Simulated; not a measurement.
# NiPt (P4/mmm): reference runs

How does NiPt come out in PBEsol? The cell is run as given and disturbed.

All numbers are computed with an electronic-structure code; they aren't measurements. Logs are shortened: lines on timing, memory, paths and dates and some standing lists are left out, and cuts for length are marked.

### Step 1. Starting point

It takes space group P4/mmm (No. 123, tetragonal). The conventional cell has a = 2.710 Å, b = 2.710 Å, c = 3.578 Å, α = 90.00°, β = 90.00°, γ = 90.00°. Pt (site symmetry 4/mmm) has 8 Ni at 2.62 Å and 4 Pt at 2.71 Å as nearest neighbours. Around Ni (site symmetry 4/mmm) lie 8 Pt at 2.62 Å and 4 Ni at 2.71 Å.

The cell comes from a database or a generator and needn't be the stable form of this composition.

### Step 2. Single point, PBEsol, collinear spin, ferromagnetic start

File input.yaml:

```yaml
crystal:
  lattice:
    - [2.7099397941, 0.0, 0.0]
    - [0.0, 2.7099397941, 0.0]
    - [0.0, 0.0, 3.57832]
  atoms:
    - { symbol: Pt, position: [0.0, 0.0, 0.0] }
    - { symbol: Ni, position: [0.5, 0.5, 0.5], spin: 1.0 }
kpoints:
  mp_grid: { grid: [10, 10, 8] }
scf:
  occupations: { method: fermi_dirac, width: 0.05 }
hamiltonian:
  xc: pbesol
  pseudopotentials: { kind: all_electron, lapw: { basis_error: 0.001 } }
magnetization:
  spin_polarized: true
output:
  forces: true
  stress: true
  eigenvalues: true
  populations: true
```

Potentials or basis: all-electron LAPW, scalar-relativistic.

Launch:

```console
> dft run input.yaml --threads 2 --pin off --max-ram 6144MiB --backend cpu --events-out ev --progress --plain --runs-dir out
```

Log:

```text
Warning: RAYON_NUM_THREADS=2 ignored (pool sized by the plan → 2); use --threads N
Pt: projections on atomic orbitals take those of the free atom 1s2 2s2 2p6 3s2 3p6 3d10 4s2 4p6 4d10 4f14 5s2 5p6 5d9 6s1, of charge +0.00 (hamiltonian.pseudopotentials.projection_atoms)
Ni: projections on atomic orbitals take those of the free atom 1s2 2s2 2p6 3s2 3p6 3d8 4s2, of charge +0.00 (hamiltonian.pseudopotentials.projection_atoms)
LAPW: plane waves up to 8.742 Å⁻¹, error target 1.0e-3 eV per atom; small_component_spin mean_spin; Ni in spheres of 1.278 Å, 18 of its electrons in bands, Dirac shells []; Pt in spheres of 1.343 Å, 42 of its electrons in bands, Dirac shells [] (how accurate: hamiltonian.pseudopotentials.lapw.basis_error, Limitations)
Engine: dft, aarch64-unknown-linux-gnu
Pseudopotentials: kind: all_electron
Pseudopotential: Pt, LAPW, valence charge 42, lapw/all_electron/scalar/gaussian/Pt, Koelling and Harmon's equation, gaussian nucleus
Pseudopotential: Ni, LAPW, valence charge 18, lapw/all_electron/scalar/gaussian/Ni, Koelling and Harmon's equation, gaussian nucleus
Functional definition: PBEsol
  exchange = pbesol_x
  correlation = pbesol_c
Crystal: 2 atoms, lattice volume = 26.278 Å³
Basis set: ecut = 291.1756669672546 eV, 309 PW (Γ), exchange–correlation at level 2
Bands: 37, of which v1, the nominal top of the filled ones, is band 30 counted from 1 (29 counted from 0)
Symmetry: 16 space group operations
Space group: P4/mmm (ITA 123), of the structure as read, at distance tolerance 3.0e-5 Å
Magnetic group: BNS 123.339 (UNI 999), of the structure as read, at distance tolerance 3.0e-5 Å
k-points: 105 of 800
Non-local potential: Pt, projectors of the file, none
Non-local potential: Ni, projectors of the file, none
Initial density: superposition of atomic densities (chi_scale 0.1, normalization cell)
Starting moments: Σ|m| = 1 μB on 1 of 2 sites
Initial wavefunctions: plane waves of lowest kinetic energy (no species holds an atomic orbital)
Functional: x = pbesol(κ = 0.804, μ = 0.12345679012345678), c = pbesol(β = 0.046)
iter 1 solved again at ethr=6.31e-3 eV; its pass at ethr=1.00e-1 eV (dr2=3.78e0 eV) is discarded
SCF iter   1: F=—  HF=-542167.458618 eV  |F-HF|=—  |Δ(HF+E_count)|=         —  Δρ=6.25e-2 (↑3.18e-2 ↓6.25e-2)  dr2=3.78e0  dr2_m=1.32e-1  M=0.375 μB ∫|m|=0.387 μB  β_m=0.30  ethr=6.31e-3  ⟨swp⟩=2.0  Hψ=49588  notcnv=0
Mixer restart at iter 1: flushing history
preconditioner: auto → Kerker (q_TF=auto, 3.131 Å⁻¹)  [metal: Δε(μ)=0.006 eV  Ē_g=12.219 eV  σ=0.050 eV  W_gap=0.03  n_scr=14 (ndim 8)  ℏωp=32.4 eV  f_vac=0.000  D(μ)=3.58/eV (n_scr^D=56)]
spin=Collinear: Kerker preconditioning applied to the charge; magnetization (m = ρ↑ − ρ↓) channel mixes plain (no charge-response kernel on spin).
iter 2 solved again at ethr=4.43e-5 eV; its pass at ethr=6.31e-3 eV (dr2=2.66e-2 eV) is discarded
SCF iter   2: F=—  HF=-542166.596996 eV  |F-HF|=—  |Δ(HF+E_count)|=   8.62e-1  Δρ=1.04e-2 (↑5.73e-3 ↓1.04e-2)  dr2=2.59e-2  dr2_m=9.29e-3  M=0.993 μB ∫|m|=1.022 μB  β_m=0.28  ethr=4.43e-5  ⟨swp⟩=2.1  Hψ=39556  notcnv=0
SCF iter   3: F=—  HF=-542166.467560 eV  |F-HF|=—  |Δ(HF+E_count)|=         —  Δρ=1.89e-2 (↑5.22e-3 ↓1.89e-2)  dr2=2.69e-1  dr2_m=1.70e-2  M=0.754 μB ∫|m|=0.782 μB  β_m=0.34  ethr=4.32e-5  ⟨swp⟩=2.5  Hψ=23875  notcnv=0
the basis was enlarged: its passes take 916.1 KiB over the memory plan, 2 of 2 planned eigensolver slots
SCF iter   4: F=—  HF=-542166.459108 eV  |F-HF|=—  |Δ(HF+E_count)|=   8.45e-3  Δρ=1.21e-2 (↑4.01e-3 ↓1.21e-2)  dr2=1.36e-1  dr2_m=4.80e-3  M=0.828 μB ∫|m|=0.865 μB  β_m=0.41  ethr=4.32e-5  ⟨swp⟩=2.0  Hψ=22850  notcnv=0
SCF iter   5: F=—  HF=-542166.438954 eV  |F-HF|=—  |Δ(HF+E_count)|=   2.02e-2  Δρ=4.38e-3 (↑4.26e-3 ↓4.38e-3)  dr2=1.08e-2  dr2_m=3.26e-3  M=0.994 μB ∫|m|=1.046 μB  β_m=0.71  ethr=4.32e-5  ⟨swp⟩=2.0  Hψ=22492  notcnv=0
SCF iter   6: F=—  HF=-542166.447026 eV  |F-HF|=—  |Δ(HF+E_count)|=         —  Δρ=4.68e-3 (↑3.32e-3 ↓4.68e-3)  dr2=1.48e-3  dr2_m=3.26e-3  M=1.078 μB ∫|m|=1.142 μB  β_m=0.71  ethr=1.80e-5  ⟨swp⟩=2.0  Hψ=22170  notcnv=0
Mixer restart at iter 6: flushing history
SCF iter   7: F=—  HF=-542166.486531 eV  |F-HF|=—  |Δ(HF+E_count)|=   3.95e-2  Δρ=8.19e-3 (↑3.84e-3 ↓8.19e-3)  dr2=7.55e-2  dr2_m=1.32e-3  M=0.995 μB ∫|m|=1.061 μB  β_m=0.51  ethr=2.46e-6  ⟨swp⟩=3.0  Hψ=25924  notcnv=0  recentre
SCF iter   8: F=—  HF=-542166.445999 eV  |F-HF|=—  |Δ(HF+E_count)|=   4.05e-2  Δρ=3.79e-3 (↑2.22e-3 ↓3.79e-3)  dr2=1.68e-3  dr2_m=1.72e-3  M=1.093 μB ∫|m|=1.162 μB  β_m=0.34  ethr=2.46e-6  ⟨swp⟩=3.0  Hψ=25845  notcnv=0
SCF iter   9: F=—  HF=-542166.439934 eV  |F-HF|=—  |Δ(HF+E_count)|=   6.07e-3  Δρ=1.51e-3 (↑1.45e-3 ↓1.51e-3)  dr2=1.52e-3  dr2_m=3.47e-4  M=1.081 μB ∫|m|=1.152 μB  β_m=0.46  ethr=2.46e-6  ⟨swp⟩=2.4  Hψ=22556  notcnv=0
SCF iter  10: F=—  HF=-542166.439519 eV  |F-HF|=—  |Δ(HF+E_count)|=   4.15e-4  Δρ=4.41e-4 (↑4.41e-4 ↓2.80e-4)  dr2=3.02e-4  dr2_m=3.33e-6  M=1.095 μB ∫|m|=1.172 μB  β_m=0.57  ethr=2.46e-6  ⟨swp⟩=2.0  Hψ=22216  notcnv=0
SCF iter  11: F=—  HF=-542166.439509 eV  |F-HF|=—  |Δ(HF+E_count)|=   9.21e-6  Δρ=2.23e-4 (↑2.23e-4 ↓1.28e-4)  dr2=6.53e-5  dr2_m=1.46e-6  M=1.098 μB ∫|m|=1.176 μB  β_m=0.79  ethr=5.03e-7  ⟨swp⟩=2.0  Hψ=22463  notcnv=0
SCF iter  12: F=—  HF=-542166.439507 eV  |F-HF|=—  |Δ(HF+E_count)|=   2.69e-6  Δρ=2.06e-5 (↑1.88e-5 ↓2.06e-5)  dr2=8.67e-7  dr2_m=9.30e-9  M=1.099 μB ∫|m|=1.178 μB  β_m=0.83  ethr=1.09e-7  ⟨swp⟩=2.0  Hψ=22463  notcnv=0
SCF iter  13: F=—  HF=-542166.439507 eV  |F-HF|=—  |Δ(HF+E_count)|=   1.10e-7  Δρ=1.75e-5 (↑1.35e-5 ↓1.75e-5)  dr2=6.39e-7  dr2_m=3.42e-9  M=1.099 μB ∫|m|=1.178 μB  β_m=0.92  ethr=1.45e-9  ⟨swp⟩=2.0  Hψ=22463  notcnv=0
SCF iter  14: F=—  HF=-542166.439507 eV  |F-HF|=—  |Δ(HF+E_count)|=   6.12e-8  Δρ=6.53e-6 (↑5.48e-6 ↓6.53e-6)  dr2=9.80e-8  dr2_m=2.40e-10  M=1.099 μB ∫|m|=1.178 μB  β_m=0.74  ethr=1.07e-9  ⟨swp⟩=2.0  Hψ=22463  notcnv=0
SCF iter  15: F=—  HF=-542166.439507 eV  |F-HF|=—  |Δ(HF+E_count)|=   4.85e-8  Δρ=1.26e-6 (↑1.26e-6 ↓1.19e-6)  dr2=3.26e-9  dr2_m=7.57e-12  M=1.099 μB ∫|m|=1.178 μB  β_m=0.80  ethr=1.63e-10  ⟨swp⟩=2.0  Hψ=22463  notcnv=0
SCF iter  16: F=-542166.439507 eV  HF=-542166.439507 eV  |F-HF|=1.05e-9  |Δ(HF+E_count)|=   3.61e-9  Δρ=6.62e-7 (↑6.62e-7 ↓6.52e-7)  dr2=7.31e-10  dr2_m=1.24e-12  M=1.099 μB ∫|m|=1.178 μB  ethr=6.76e-12 (applied; sched 5.43e-12)  ⟨swp⟩=2.0  Hψ=22463  notcnv=0
SCF 1 converged in 16 iterations: F = -542166.439507 eV  dr2 = 7.31e-10
SCF converged after 16 iterations
Magnetization: 1.0993 μB (30.5497 up, 29.4503 down)
Absolute magnetization: 1.1780 μB (∫|ρ↑−ρ↓|)
Spin contamination: 0.0100 ħ² per cell (⟨S²⟩ above its minimum at these occupations)
Per-site moments (μB) at R_I (Å): [(0.367444652971443, 1.343296356095807), (0.7597669533087039, 1.2783405647215287)]
Free energy (F): -542166.439507 eV
Harris-Foulkes:  -542166.439507 eV  (|F-HF|=1.05e-9)
Internal energy: -542166.414804 eV  (E = F + TS)
E sigma→0 (E₀):  -542166.427155 eV
Entropy (-TS):   -0.024703 eV (-12.351 meV/atom)
Fermi energy:    23.891490 eV
--- Per-component energies (eV) ---
  E_band       = -3693.149663
  E_kinetic    = 610681.847535
  E_xc         = -11248.681774
  E_electrostatic = -1141599.580566  (all electrons and nuclei)
  E_smearing   = -0.024703  (= −TS)
  E_closure    = 0.000000  (closes the sum)
  E_atoms      = -542151.527192  (free atoms, spherical and without spin; not in F)
  Σ components = -542166.439507   (vs F -542166.439507, Δ=0.00e0)
  Basis errors (estimates in eV, not in F): energy 2.6e-4 per atom: plane waves 2.1e-4 (1.1e-4 summed), levels above the bands 8.1e-109, relativity 3.5e-8, radial functions 4.9e-5, core shells 2.8e-7; eigenvalues (radial functions only) 1.5e-6; not estimated: angular momenta, meshes, grids; target (lapw.basis_error) 1.0e-3; muffin-tin radii Ni 1.278 Å, Pt 1.343 Å
--- Forces (eV/Å), atoms counted from 1 ---
  atom   1  Pt    -0.00000000     0.00000000     0.00000000
  atom   2  Ni     0.00000000     0.00000000     0.00000000
  max |Σ_I F_I| component: 4.87e-31 eV/Å
--- Stress (GPa, compression-positive) ---
       -5.561924       0.000000       0.000000
        0.000000      -5.561924       0.000000
        0.000000       0.000000      -5.032578
  P = ⅓ Tr σ = -5.3855 GPa (-53.855 kbar)
--- Band table (eV; the first three rows and the last of 210) ---
  k-point 0 ↑: bands = ["-279.2432", "-279.2106", "-279.2106", "-279.1895", "-279.1855", "-79.3710", "-74.7196", "-43.1943", "-43.1810", "-43.1810", "-43.1544", "-43.1454", "-43.1454", "-43.1432", "-39.9482", "-39.8597", "-39.8597", "-28.8684", "-28.7864", "-28.7864", "14.1249", "17.7623", "17.8151", "20.7636", "20.7636", "21.6215", "22.1918", "22.7720", "23.6776", "23.7824", "23.7824", "26.8358", "34.6693", "35.4880", "35.4880", "41.8122", "42.8863"]
  k-point 1 ↑: bands = ["-279.2432", "-279.2106", "-279.2106", "-279.1895", "-279.1855", "-79.3710", "-74.7196", "-43.1943", "-43.1810", "-43.1810", "-43.1544", "-43.1453", "-43.1453", "-43.1432", "-39.9482", "-39.8597", "-39.8597", "-28.8706", "-28.7864", "-28.7864", "14.3343", "17.8169", "17.8971", "20.8350", "20.8350", "21.5358", "22.2358", "22.6917", "23.5903", "23.5903", "23.6261", "25.8602", "35.8934", "35.9285", "35.9285", "41.0165", "43.3876"]
  k-point 2 ↑: bands = ["-279.2432", "-279.2106", "-279.2106", "-279.1895", "-279.1855", "-79.3710", "-74.7196", "-43.1943", "-43.1810", "-43.1810", "-43.1544", "-43.1453", "-43.1453", "-43.1432", "-39.9482", "-39.8596", "-39.8596", "-28.8759", "-28.7864", "-28.7864", "14.9199", "17.9594", "18.0980", "21.0492", "21.0492", "21.3190", "22.3583", "22.4737", "23.1046", "23.1046", "23.4856", "23.9915", "37.1408", "37.1408", "38.3549", "40.1956", "43.1228"]
  k-point 104 ↓: bands = ["-279.2071", "-279.1728", "-279.1728", "-279.1593", "-279.1540", "-78.4295", "-74.4722", "-43.1338", "-43.1329", "-43.1329", "-43.1021", "-43.0958", "-43.0958", "-43.0932", "-39.0092", "-39.0014", "-39.0014", "-28.8187", "-28.8187", "-28.5541", "17.9321", "19.1447", "19.1447", "21.1703", "21.7025", "21.7025", "22.7383", "23.0357", "23.8915", "24.9469", "31.1871", "31.2535", "31.2535", "32.6287", "33.0473", "33.0473", "33.0624"]
--- Löwdin populations: 2 sites ---
  site symbol       q [e]    m [muB]
     0     Pt     78.0213     0.3814
     1     Ni     27.6122     0.7506
  spilling = 0.003458 (of n_electrons = 106.000000)
```

Wall time 59 s (2 threads of Arm Neoverse V2, shared host); peak memory 0.79 GiB.

Results:

- Free energy: -542166.4395 eV
- Pressure: -5.4 GPa
- Band gap on the k mesh: none (metal or under the smearing width)
- Net moment: 1.10 μB per cell
- Absolute moment: 1.18 μB per cell
- Site moments: Pt +0.37; Ni +0.76 μB

Stress tensor (GPa, compression positive):
```
-5.56  0.00  0.00
 0.00 -5.56  0.00
 0.00  0.00 -5.03
```

Levels at points of the mesh, in eV from the Fermi level:
Spin up:
```csv
k point,band 27,band 28,band 29,band 30,band 31,band 32,band 33,band 34,band 35,band 36
"(0.00, 0.00, 0.00)",-1.70,-1.12,-0.21,-0.11,-0.11,2.94,10.78,11.60,11.60,17.92
"(0.00, 0.00, -0.50)",-2.10,-1.87,-1.87,-1.72,-1.27,-0.69,15.65,16.26,16.56,16.56
"(0.00, -0.50, 0.00)",-2.57,-1.85,-1.71,-1.47,0.24,2.25,10.90,11.28,13.85,13.95
"(0.00, -0.50, -0.50)",-0.78,-0.48,-0.47,-0.37,-0.16,-0.09,5.05,6.95,16.67,17.04
"(-0.50, -0.50, 0.00)",-0.17,-0.13,-0.13,0.75,1.52,1.52,7.83,9.73,11.22,13.02
"(-0.50, -0.50, -0.50)",-1.44,-1.38,-0.78,0.75,7.10,7.10,7.11,8.48,9.03,9.04
```
Spin down:
| k point | band 27 | band 28 | band 29 | band 30 | band 31 | band 32 | band 33 | band 34 |
| --- | --- | --- | --- | --- | --- | --- | --- | --- |
| (0.00, 0.00, 0.00) | -1.14 | -0.58 | 0.27 | 0.60 | 0.60 | 2.98 | 10.98 | 11.66 |
| (0.00, 0.00, -0.50) | -1.84 | -1.19 | -0.96 | -0.96 | -0.47 | -0.45 | 15.80 | 16.33 |
| (0.00, -0.50, 0.00) | -2.00 | -1.20 | -1.10 | -0.77 | 0.83 | 2.49 | 11.05 | 11.53 |
| (0.00, -0.50, -0.50) | -0.47 | -0.35 | -0.09 | 0.30 | 0.37 | 0.50 | 5.42 | 7.19 |
| (-0.50, -0.50, 0.00) | 0.38 | 0.67 | 0.67 | 1.05 | 1.54 | 1.54 | 8.10 | 9.95 |
| (-0.50, -0.50, -0.50) | -1.15 | -0.86 | 0.00 | 1.06 | 7.30 | 7.36 | 7.36 | 8.74 |

### Step 3. Equation of state, PBEsol, collinear spin, ferromagnetic start

Potentials or basis: all-electron LAPW, scalar-relativistic.

This step only gathers the single runs of the series.

Results:

```yaml
Equilibrium_volume: 12.85 Å³/atom
Bulk_modulus_at_fixed_shape_and_positions: 252 GPa
Pressure_derivative_of_the_bulk_modulus: 5.0
```

Energy against volume, from the lowest point:
```csv
volume (Å³/atom),energy (meV/atom)
12.351,16.10
12.614,3.36
12.876,0.00
13.139,4.99
13.402,17.37
13.665,36.28
13.928,60.94
```

Caveat: the cell was scaled at fixed shape and fractional positions, which overstates the stiffness of a crystal with free parameters, most of all of layers and chains.

### Step 4. Single point, PBEsol, collinear spin, ferromagnetic start (atoms moved at random, drawn with an rms of 0.05 Å)

input.yaml, as its differences from that of step 2:

```diff
@@ -6,4 +6,4 @@
   atoms:
-    - { symbol: Pt, position: [0.0, 0.0, 0.0] }
-    - { symbol: Ni, position: [0.5, 0.5, 0.5], spin: 1.0 }
+    - { symbol: Pt, position: [-0.005739, 0.011552, 0.009931] }
+    - { symbol: Ni, position: [0.494297, 0.490686, 0.509274], spin: 1.0 }
 kpoints:
```

Launch:

```console
> dft run input.yaml --threads 2 --pin off --max-ram 6144MiB --backend cpu --events-out ev --progress --plain --runs-dir out
```

It took 6.5 min on 2 threads of Arm Neoverse V2, shared host; peak memory 2 GiB.

Results (log left out):

| Property | Result |
| --- | --- |
| Free energy | -542166.4311 eV |
| Pressure | -5.2 GPa |
| Largest force | 0.296 eV/Å |
| Band gap on the k mesh | none (metal or under the smearing width) |
| Net moment | 1.10 μB per cell |
| Absolute moment | 1.18 μB per cell |
| Site moments | Pt +0.37; Ni +0.76 μB |

Forces on the atoms (eV/Å):
```
Pt   0.001 -0.296 -0.021
Ni  -0.001  0.296  0.021
```

Stress tensor (GPa, compression positive):
```
-5.35  0.00  0.00
 0.00 -5.51  0.02
 0.00  0.02 -4.65
```

Levels at points of the mesh, in eV from the Fermi level:
Spin up:
```csv
k point,band 27,band 28,band 29,band 30,band 31,band 32,band 33,band 34,band 35,band 36
"(0.00, 0.00, 0.00)",-1.70,-1.13,-0.22,-0.12,-0.11,2.94,10.76,11.60,11.63,17.93
"(0.00, 0.00, -0.50)",-2.10,-1.88,-1.84,-1.70,-1.26,-0.68,15.59,16.21,16.53,16.56
"(0.00, -0.50, 0.00)",-2.56,-1.85,-1.81,-1.39,0.23,2.26,10.88,11.26,13.87,13.97
"(0.00, -0.50, -0.50)",-0.80,-0.48,-0.45,-0.42,-0.10,-0.10,5.04,6.94,16.67,17.05
"(-0.50, 0.00, 0.00)",-2.42,-1.84,-1.70,-1.45,0.24,2.25,10.90,11.28,13.85,13.95
"(-0.50, 0.00, -0.50)",-0.78,-0.49,-0.48,-0.37,-0.16,-0.11,5.05,6.94,16.68,17.06
"(-0.50, -0.50, 0.00)",-0.19,-0.14,-0.13,0.74,1.53,1.54,7.82,9.71,11.23,13.02
"(-0.50, -0.50, -0.50)",-1.44,-1.37,-0.78,0.75,7.07,7.09,7.09,8.38,9.04,9.09
```
Spin down:
| k point | band 28 | band 29 | band 30 | band 31 | band 32 | band 33 |
| --- | --- | --- | --- | --- | --- | --- |
| (0.00, 0.00, 0.00) | -0.59 | 0.26 | 0.58 | 0.60 | 2.98 | 10.97 |
| (0.00, 0.00, -0.50) | -1.17 | -0.98 | -0.94 | -0.47 | -0.43 | 15.74 |
| (0.00, -0.50, 0.00) | -1.27 | -1.10 | -0.71 | 0.82 | 2.49 | 11.03 |
| (0.00, -0.50, -0.50) | -0.37 | -0.07 | 0.29 | 0.39 | 0.49 | 5.41 |
| (-0.50, 0.00, 0.00) | -1.16 | -1.09 | -0.77 | 0.83 | 2.48 | 11.05 |
| (-0.50, 0.00, -0.50) | -0.35 | -0.09 | 0.28 | 0.37 | 0.48 | 5.42 |
| (-0.50, -0.50, 0.00) | 0.66 | 0.66 | 1.05 | 1.55 | 1.57 | 8.09 |
| (-0.50, -0.50, -0.50) | -0.86 | 0.00 | 1.05 | 7.26 | 7.35 | 7.35 |

The run has no spin-orbit coupling, so splittings on Pt are missing.

### Step 5. The runs side by side

```csv
task,cell,cutoff (eV),basis error allowed,gap on the mesh (eV),pressure (GPa),moment (μB)
single point,as given,291,0.001 eV/atom,none,-5.4,1.10
equation of state,as given,-,0.0005 eV/atom,-,-,-
single point,"atoms moved at random, drawn with an rms of 0.05 Å",299,0.001 eV/atom,none,-5.2,1.10
```

Alike in all rows: level PBEsol; potentials or basis all-electron LAPW, scalar-relativistic; spin collinear, ferromagnetic start; k mesh 10 × 10 × 8; smearing fermi-dirac 0.05 eV.

Caveats: the cell was scaled at fixed shape and fractional positions, which overstates the stiffness of a crystal with free parameters, most of all of layers and chains (some runs).

Compare energies only between runs with the same functional and basis.
